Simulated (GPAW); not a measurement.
# SnS2 (Berndtite-2T) (P-3m1) in GPAW: further runs

The runs below take SnS2 (Berndtite-2T) through G0W0 quasiparticle levels, with LDA.

Program: GPAW 26.7.0. These are calculated values, not measurements. Logs are shortened: lines on timing, memory, paths and dates and some standing lists are left out, and cuts for length are marked. The log counts tension as positive stress, the text compression.

### 1 The undisturbed crystal

It takes space group P-3m1 (No. 164, trigonal). Conventional cell: a = 3.639 Å, b = 3.639 Å, c = 5.868 Å, α = 90.00°, β = 90.00°, γ = 120.00°. Sn (site symmetry -3m) is surrounded by 6 S at 2.56 Å. Around S (site symmetry 3m) lie 3 Sn at 2.56 Å.

### 2 G0W0 quasiparticle levels, LDA (volume scaled by 0.92)

The input, run.py:

```python
import json
import numpy as np
from ase.dft.bandgap import bandgap
from ase.io import read, write
from gpaw import GPAW, PW
from gpaw.response.g0w0 import G0W0

atoms = read('POSCAR')

calc = GPAW(mode=PW(500),
            xc='LDA',
            kpts={'size': (2, 2, 2), 'gamma': True},
            occupations={'name': 'fermi-dirac', 'width': 0.05},
            nbands=24,
            convergence={'density': 1e-06},
            maxiter=75,
            txt='gpaw.txt')
atoms.calc = calc
energy = atoms.get_potential_energy()
calc.write('gs.gpw')
write('result.traj', atoms)
print(f'Energy: {energy:.6f} eV')
print('Fermi level:', round(calc.get_fermi_level(), 4), 'eV')
print(f'Gap: {bandgap(calc)[0]:.4f} eV, direct: {bandgap(calc, direct=True)[0]:.4f} eV')

calc.diagonalize_full_hamiltonian(nbands=104)
calc.write('full.gpw', mode='all')

ibz = calc.get_ibz_k_points()
gap, vbm, cbm = bandgap(calc, output=None)
gap, direct, _ = bandgap(calc, direct=True, output=None)
gamma = int(np.abs(ibz).sum(1).argmin())
kpts = sorted({gamma, vbm[1], cbm[1], direct[1]})
gw = G0W0(calc='full.gpw',
          filename='gw',
          ecut=80,
          ecut_extrapolation=True,
          relbands=(-4, 4),
          kpts=kpts,
          integrate_gamma='WS',
          ppa=True)
gw.calculate()
results = {mode: {key: np.asarray(r[key]).tolist() for key in ['f', 'eps', 'vxc', 'exx', 'sigma', 'Z', 'qp', 'sigma_eskn']}
           for mode, r in gw.all_results.items()}
json.dump({'kpts': ibz[kpts].tolist(), 'results': results}, open('gw.json', 'w'))
for mode, r in results.items():
    f, qp = np.array(r['f']), np.array(r['qp'])
    print(mode, 'quasiparticle energies (eV):')
    print(qp.round(3))
    print(mode, 'gap:', round(qp[f < 0.5].min() - qp[f > 0.5].max(), 4), 'eV')
```

The input, POSCAR:

```
SnS2
1.0
    3.5392507386      0.0000000000      0.0000000000
   -1.7696253693      3.0650810500      0.0000000000
    0.0000000000      0.0000000000      5.7071512323
Sn S
1 2
Direct
    0.0000000000      0.0000000000      0.0000000000
    0.6666666667      0.3333333333      0.7500000000
    0.3333333333      0.6666666667      0.2500000000
```

Potentials or basis: the program's PAW data sets (release 1.2.1) made for this functional, pw.

On the command line:

```console
$ OMP_NUM_THREADS=1 python run.py
```

gpaw.txt:

```text
__  _  _
 | _ |_)|_||  |
 |__||  | ||/\| - 26.7.0

Input parameters:
  mode=PW(ecut=500.0),
  convergence={'density': 1e-06},
  kpts=MonkhorstPack(size=(2, 2, 2), gamma=True),
  maxiter=75,
  nbands=24,
  occupations=Occupations(name='fermi-dirac', width=0.05),
  xc=XC(name='LDA')

Diagonalizing LCAO Hamiltonian
Converting LCAO to pw mode

            S

         S

       Sn

Atoms  # Å, Bohr magnetons
|   | symbol |         x |        y |        z |    initial magnetic moments |
|---|--------|-----------|----------|----------|-----------------------------|
| 0 |     Sn |  0.000000 | 0.000000 | 0.000000 | ( 0.0000,  0.0000,  0.0000) |
| 1 |      S |  1.769625 | 1.021694 | 4.280363 | ( 0.0000,  0.0000,  0.0000) |
| 2 |      S | -0.000000 | 2.043387 | 1.426788 | ( 0.0000,  0.0000,  0.0000) |

Unit cell  # Å
| periodic |         x |        y |        z |  lengths |     angles |
|----------|-----------|----------|----------|----------|------------|
|      yes |  3.539251 | 0.000000 | 0.000000 | 3.539251 |  90.000000 |
|      yes | -1.769625 | 3.065081 | 0.000000 | 3.539251 |  90.000000 |
|      yes |  0.000000 | 0.000000 | 5.707151 | 5.707151 | 120.000000 |

Number of symmetries: 12
Symmetry operations  # r_c * U_cc + t_c -> r_c
|    | kind |            matrix            |
|----|------|------------------------------|
|  0 |  σ   |  1, 1, 0,  0,-1, 0,  0, 0, 1 |
|  1 |  S6  |  1, 1, 0, -1, 0, 0,  0, 0,-1 |
|  2 |  E   |  1, 0, 0,  0, 1, 0,  0, 0, 1 |
|  3 |  C2  |  1, 0, 0, -1,-1, 0,  0, 0,-1 |
|  4 |  C2  |  0, 1, 0,  1, 0, 0,  0, 0,-1 |
|  5 |  C3  |  0, 1, 0, -1,-1, 0,  0, 0, 1 |
|  6 |  S6  |  0,-1, 0,  1, 1, 0,  0, 0,-1 |
|  7 |  σ   |  0,-1, 0, -1, 0, 0,  0, 0, 1 |
|  8 |  σ   | -1, 0, 0,  1, 1, 0,  0, 0, 1 |
|  9 |  i   | -1, 0, 0,  0,-1, 0,  0, 0,-1 |
| 10 |  C3  | -1,-1, 0,  1, 0, 0,  0, 0, 1 |
| 11 |  C2  | -1,-1, 0,  0, 1, 0,  0, 0,-1 |

BZ-sampling:
  Number of BZ points: 8
  Number of IBZ points: 4

  Monkhorst-Pack size: [2, 2, 2]
  Monkhorst-Pack shift: [0.25, 0.25, 0.25]

K-points  # in reciprocal-cell coordinates
|   |                                coordinates |     weight |
|---|--------------------------------------------|------------|
| 0 | (  0.00000000,   0.00000000,   0.00000000) | 0.12500000 |
| 1 | (  0.00000000,   0.00000000,   0.50000000) | 0.12500000 |
| 2 | (  0.50000000,   0.50000000,   0.00000000) | 0.37500000 |
| 3 | (  0.50000000,   0.50000000,   0.50000000) | 0.37500000 |

Plane wave coefficients: 1592
Cutoff: 500.0 eV

Spin-components: 1 (collinear spins)
Bands:           24
Projectors:      16
Spin-degeneracy: 2
Datatype:        complex128

Density:
  Valence electrons: 26.0
  Components: 1
  Grid points: [20 20 30]
  Charge: 0.0  # |e|

Potential:
  Grid points: [20 20 30]

species:
  Sn:
    name:    Tin
    Z:       50.0
    valence: 14
    core:    36
    charge:  0.0  # [|e|]
    compensation charges:
      type: gauss
      rc: 0.38  # [Å]
      lmax: 2
    cutoffs:
      filter: 2.23  # [Å]
      core: 2.35  # [Å]
    projectors
    | kind |    occ | energy [eV] | rcut [Å] |
    |------|--------|-------------|----------|
    |   5s |  2.000 |     -10.799 |    1.201 |
    |   5p |  2.000 |      -3.869 |    1.270 |
    |   4d | 10.000 |     -25.910 |    1.185 |
    |    s |        |      16.413 |    1.201 |
    |    p |        |      23.342 |    1.270 |
    |    d |        |       1.302 |    1.185 |

    Using partial waves for Sn as LCAO basis

  S:
    name:    Sulfur
    Z:       16.0
    valence: 6
    core:    10
    charge:  0.0  # [|e|]
    compensation charges:
      type: gauss
      rc: 0.24  # [Å]
      lmax: 2
    cutoffs:
      filter: 1.77  # [Å]
      core: 1.66  # [Å]
    projectors
    | kind |    occ | energy [eV] | rcut [Å] |
    |------|--------|-------------|----------|
    |   3s |  2.000 |     -17.278 |    0.974 |
    |   3p |  4.000 |      -7.106 |    0.979 |
    |    s |        |       9.933 |    0.974 |
    |    p |        |      20.105 |    0.979 |
    |    d |        |       0.000 |    0.900 |

    Using partial waves for S as LCAO basis

Reference energy: -189514.754698  # eV

eigensolver:
  PPCG
  Converge bands: occupied
  niter=2

density mixing:
  MSR1-Mixer
  Pratt-step length: 0.05
  Maximum mixing coefficient: 0.75
  Old densities: 10
  SVD Regularization: 0.005
  Good broyden scale: 1.0
  Trust region scale: 1.0
  Backstep threshold: 4.0
  History deletion threshold: 6.0
  Fourier metric: weight=20.0, sigma=0.015

occupation numbers:
  Fermi-Dirac:
    width: 0.0500  # eV

poisson solver:
  ecut: 4000.0  # eV

xc functional:
  name: None

convergence criteria:
- Maximum integral of absolute [dens]ity change: 1e-06 electrons / valence electron
- Maximum [total energy] change in last 3 cyles: 0.0005 eV / valence electron
- Maximum integral of absolute [eigenst]ate change: 4e-08 eV^2 / valence electron
maximum number of iterations: 75

SCF iterations
|iter     | |      energy | eigst |  dens |
|---------|-|-------------|-------|-------|
|iter:   1| |  -14.080954 | +0.20 |       |
|iter:   2| |  -13.950214 | -1.79 | -1.08 |
|iter:   3| |  -13.455762 | -1.47 | -1.12 |
|iter:   4| |  -13.405949 | -2.32 | -1.59 |
|iter:   5| |  -13.398772 | -3.56 | -1.98 |
|iter:   6| |  -13.397993c| -4.04 | -2.26 |
|iter:   7| |  -13.397995c| -5.78 | -3.32 |
|iter:   8| |  -13.397996c| -6.93 | -3.82 |
|iter:   9| |  -13.397996c| -7.61c| -4.71 |
|iter:  10| |  -13.397996c| -8.21c| -5.48 |
|iter:  11| |  -13.397996c| -8.65c| -6.14c|

Converged in 11 steps
Energy contributions relative to reference atoms: (reference = -189514.754698)

Energy contributions:
  Kinetic:          37.779010
  Coulomb:         -30.524568
  Zero:             -0.087769
  External:          0.000000
  Xc:              -20.564668
  Entropy:          -0.000000
  Spinorbit:         0.000000
  ----------------------------
  Free energy:     -13.397996
  Extrapolated:    -13.397996

dipole moment: (-5.922948, -10.258848, -19.101875)  # |e|*Ang

Fermi level: 6.431
Eigenvalues  # (at kpt = [0.000, 0.000, 0.000])
| band index |      eig [eV] | occ [0-2] |
|------------|---------------|-----------|
|          0 |       -15.485 |     2.000 |
|        ... |               |           |
|          5 |        -8.929 |     2.000 |
|          6 |        -6.365 |     2.000 |
|          7 |        -0.378 |     2.000 |
|          8 |         4.961 |     2.000 |
|          9 |         4.961 |     2.000 |
|         10 |         5.340 |     2.000 |
|         11 |         5.340 |     2.000 |
|         12 |         5.710 |     2.000 |
|         13 |         7.924 |     0.000 |
|         14 |         9.092 |     0.000 |
|         15 |        11.041 |     0.000 |
|         16 |        11.041 |     0.000 |
|         17 |        14.426 |     0.000 |
|         18 |        15.097 |     0.000 |
|         19 |        15.097 |     0.000 |
|         20 |        16.680 |     0.000 |
|        ... |               |           |
|         23 |        17.258 |     0.000 |

Gap: 1.498 eV
Transition (v -> c):
  (s=0, k=0, n=12, [0.00, 0.00, 0.00]) -> (s=0, k=3, n=13, [0.50, 0.50, 0.50])
Direct/indirect transitions are different
Direct gap: 1.924 eV
Transition at: (s=0, k=2, n=12, [0.50, 0.50, 0.00])
# Writing to gs.gpw (mode='')

Matrix size: 1592x1592
# Writing to full.gpw (mode='all')
```

Wall time 41 s (1 thread of Arm Neoverse V2, shared host); peak memory 0.37 GiB.

These settings aren't checked as converged: the numbers below hold their error.

Results:

| Property | Result |
| --- | --- |
| Free energy | -13.3980 eV |
| Band gap on the k mesh, mean-field level | 1.50 eV, indirect (least direct gap 1.92 eV) |
| Quasiparticle gap | 2.22 eV |
| Least direct quasiparticle gap | 2.80 eV |

Caveat: the k mesh is coarse (spacing up to 1.02 Å⁻¹), so the values aren't converged; the extrapolation in the response cutoff is poor; the quasiparticle gap is taken among the few k points that were corrected; the k mesh is too small for a converged quasiparticle gap; the long-wavelength limit can be off by a per cent or two; spin-orbit coupling is left out, which moves the levels of the heavy elements.

### 3 G0W0 quasiparticle levels, LDA (volume scaled by 0.92)

run.py: that of step 2 with these lines changed.

```diff
@@ -11,7 +11,7 @@
             xc='LDA',
-            kpts={'size': (2, 2, 2), 'gamma': True},
-            occupations={'name': 'fermi-dirac', 'width': 0.05},
+            kpts={'size': (4, 4, 2), 'gamma': True},
+            occupations={'name': 'fermi-dirac', 'width': 0.001},
             nbands=24,
             convergence={'density': 1e-06},
-            maxiter=75,
+            maxiter=150,
             txt='gpaw.txt')
@@ -25,3 +25,3 @@
 
-calc.diagonalize_full_hamiltonian(nbands=104)
+calc.diagonalize_full_hamiltonian(nbands=262)
 calc.write('full.gpw', mode='all')
@@ -35,7 +35,8 @@
           filename='gw',
-          ecut=80,
-          ecut_extrapolation=True,
-          relbands=(-4, 4),
+          ecut=150,
+          ecut_extrapolation=False,
+          relbands=(-1, 1),
           kpts=kpts,
-          integrate_gamma='WS',
+          integrate_gamma='1BZ',
+          nbands=258,
           ppa=True)
```

POSCAR is that of step 2.

Potentials or basis: the program's PAW data sets (release 1.2.1) made for this functional, pw.

On the command line:

```console
$ OMP_NUM_THREADS=1 python run.py
```

gpaw.txt:

```text
__  _  _
 | _ |_)|_||  |
 |__||  | ||/\| - 26.7.0

Input parameters:
  mode=PW(ecut=500.0),
  convergence={'density': 1e-06},
  kpts=MonkhorstPack(size=(4, 4, 2), gamma=True),
  maxiter=150,
  nbands=24,
  occupations=Occupations(name='fermi-dirac', width=0.001),
  xc=XC(name='LDA')

Diagonalizing LCAO Hamiltonian
Converting LCAO to pw mode

            S

         S

       Sn

Atoms  # Å, Bohr magnetons
|   | symbol |         x |        y |        z |    initial magnetic moments |
|---|--------|-----------|----------|----------|-----------------------------|
| 0 |     Sn |  0.000000 | 0.000000 | 0.000000 | ( 0.0000,  0.0000,  0.0000) |
| 1 |      S |  1.769625 | 1.021694 | 4.280363 | ( 0.0000,  0.0000,  0.0000) |
| 2 |      S | -0.000000 | 2.043387 | 1.426788 | ( 0.0000,  0.0000,  0.0000) |

Unit cell  # Å
[... 151 lines left out ...]
|iter:   4| |  -15.114360 | -2.36 | -1.65 |
|iter:   5| |  -15.109703 | -3.81 | -2.03 |
|iter:   6| |  -15.109054c| -4.15 | -2.33 |
|iter:   7| |  -15.109054c| -5.88 | -3.39 |
|iter:   8| |  -15.109055c| -7.07 | -3.92 |
|iter:   9| |  -15.109055c| -7.66c| -4.70 |
|iter:  10| |  -15.109055c| -8.27c| -5.49 |
|iter:  11| |  -15.109055c| -8.74c| -6.15c|

Converged in 11 steps
Energy contributions relative to reference atoms: (reference = -189514.754698)

Energy contributions:
  Kinetic:          32.583344
  Coulomb:         -27.919947
  Zero:             -0.041628
  External:          0.000000
  Xc:              -19.730824
  Entropy:          -0.000000
  Spinorbit:         0.000000
  ----------------------------
  Free energy:     -15.109055
  Extrapolated:    -15.109055

dipole moment: (-5.926939, -10.265760, -19.114745)  # |e|*Ang

Fermi level: 6.450
Eigenvalues  # (at kpt = [0.000, 0.000, 0.000])
| band index |      eig [eV] | occ [0-2] |
|------------|---------------|-----------|
|          0 |       -15.421 |     2.000 |
|        ... |               |           |
|          5 |        -9.014 |     2.000 |
|          6 |        -6.518 |     2.000 |
|          7 |        -0.455 |     2.000 |
|          8 |         4.819 |     2.000 |
|          9 |         4.819 |     2.000 |
|         10 |         5.185 |     2.000 |
[... 8 lines left out ...]
|         19 |        15.044 |     0.000 |
|         20 |        16.600 |     0.000 |
|        ... |               |           |
|         23 |        17.259 |     0.000 |

Gap: 1.534 eV
Transition (v -> c):
  (s=0, k=0, n=12, [0.00, 0.00, 0.00]) -> (s=0, k=7, n=13, [0.50, 0.50, 0.50])
Direct/indirect transitions are different
Direct gap: 2.034 eV
Transition at: (s=0, k=6, n=12, [0.50, 0.50, 0.00])
# Writing to gs.gpw (mode='')

Matrix size: 1595x1595
# Writing to full.gpw (mode='all')
```

gw.w.txt:

```text
FrequencyGridDescriptor(from 0.000+0.000j to 0.000+27.211j eV, 2 points)
FrequencyGridDescriptor(from 0.000+0.000j to 0.000+27.211j eV, 2 points)

BZ k-points: Symmetries present (total): 12

32 k-points: 4 x 4 x 2 Monkhorst-Pack grid + [1/8,1/8,1/4]
8 k-points in the irreducible part of the Brillouin zone
       k-points in crystal coordinates                weights
[... 125 lines left out ...]
band       f     eps     vxc     exx   sigma  dsigma       Z      qp
                                                                   GW
  12   1.000   5.592 -16.181 -18.720   1.853  -0.306   0.766   5.067
  13   0.000   7.871 -16.545 -11.816  -3.933  -0.254   0.798   8.506
[... 7 lines left out ...]
k-point 2 (7): (0.500, 0.500, 0.500)                GW
band       f     eps     vxc     exx   sigma  dsigma       Z      qp
                                                                   GW
  12   1.000   4.842 -15.960 -18.484   1.885  -0.301   0.769   4.351
  13   0.000   7.126 -15.254 -11.147  -3.406  -0.262   0.792   7.681
```

Wall time 5.2 min (1 thread of Arm Neoverse V2, shared host); peak memory 0.44 GiB.

Results:

```
Free energy                              : -15.1091 eV
Band gap on the k mesh, mean-field level : 1.53 eV, indirect (least direct gap 2.03 eV)
Quasiparticle gap                        : 2.61 eV
Least direct quasiparticle gap           : 3.03 eV
```

Caveat: the k mesh is coarse (spacing up to 0.55 Å⁻¹), so the values aren't converged; the quasiparticle gap is taken among the few k points that were corrected; on this mesh the treatment of q = 0 moves the result by about a tenth of an eV; the long-wavelength limit can be off by a per cent or two; spin-orbit coupling is left out, which moves the levels of the heavy elements.
